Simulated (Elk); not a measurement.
Files that Elk wrote for In, in atomic units. Level of theory: DFT, PBE, all-electron APW+lo, Dirac cores, scalar-relativistic bands in Elk 11.2.3 with local patches.

```
CELL_PARAMETERS angstrom
-1.88253 1.88253 1.88253
1.88253 -1.88253 1.88253
1.88253 1.88253 -1.88253
ATOMIC_POSITIONS crystal
In 0.00000 0.00000 0.00000
```

The cell is the one relaxed in the Materials Project (mp-1184478), not relaxed further here; entries there can be hypothetical.

Sampling and basis: a Γ-centred 11×11×11 k mesh, Fermi–Dirac smearing of 0.0272 eV, R·Kmax = 8 on the mean sphere radius, lmax = 10, no spin polarisation; no run of a second program bears this one out, and levels, gaps and moments can depend on Elk's basis and start.

LINENGY.OUT

```
Species : 1 (In), atom : 1
 APW functions :
  l = 0, energy derivative = 0 :   0.1500000000    
  l = 1, energy derivative = 0 :   0.1500000000    
  l = 2, energy derivative = 0 :   0.1500000000    
  l = 3, energy derivative = 0 :   0.1500000000    
  l = 4, energy derivative = 0 :   0.1500000000    
  l = 5, energy derivative = 0 :   0.1500000000    
  l = 6, energy derivative = 0 :   0.1500000000    
  l = 7, energy derivative = 0 :   0.1500000000    
  l = 8, energy derivative = 0 :   0.1500000000    
  l = 9, energy derivative = 0 :   0.1500000000    
  l = 10, energy derivative = 0 :   0.1500000000    
 local-orbital functions :
  l.o. = 1, l = 0, energy derivative = 0 :   0.1500000000    
  l.o. = 1, l = 0, energy derivative = 1 :   0.1500000000    
  l.o. = 2, l = 1, energy derivative = 0 :   0.1500000000    
  l.o. = 2, l = 1, energy derivative = 1 :   0.1500000000    
  l.o. = 3, l = 2, energy derivative = 0 :   0.1500000000    
  l.o. = 3, l = 2, energy derivative = 1 :   0.1500000000    
  l.o. = 4, l = 1, energy derivative = 0 :   0.1500000000    
  l.o. = 4, l = 1, energy derivative = 0 :   -2.505226010    
  l.o. = 5, l = 2, energy derivative = 0 :   0.1500000000    
  l.o. = 5, l = 2, energy derivative = 0 :  -0.3156203287
```

EVALCORE.OUT

```
Species :    1 (In), atom :    1
 n =  1, l =  0, k =  1 :   -1018.968216    
 n =  2, l =  0, k =  1 :   -152.2244438    
 n =  2, l =  1, k =  1 :   -141.9307419    
 n =  2, l =  1, k =  2 :   -134.1806920    
 n =  3, l =  0, k =  1 :   -28.59542440    
 n =  3, l =  1, k =  1 :   -24.44211314    
 n =  3, l =  1, k =  2 :   -23.04211333    
 n =  3, l =  2, k =  2 :   -15.69894222    
 n =  3, l =  2, k =  3 :   -15.41209548    
 n =  4, l =  0, k =  1 :   -4.031395984
```

(1) The reference level, the Fermi level, lies at 0.21257 Ha. How far below it, in eV, is the 3d5/2 level of the first atom?

Answers

(1) 425.17 eV.

Timing: the Elk run behind this took 26 s on one thread of Arm Neoverse V1. Command: `OMP_NUM_THREADS=1 elk`. The host was shared with other jobs.
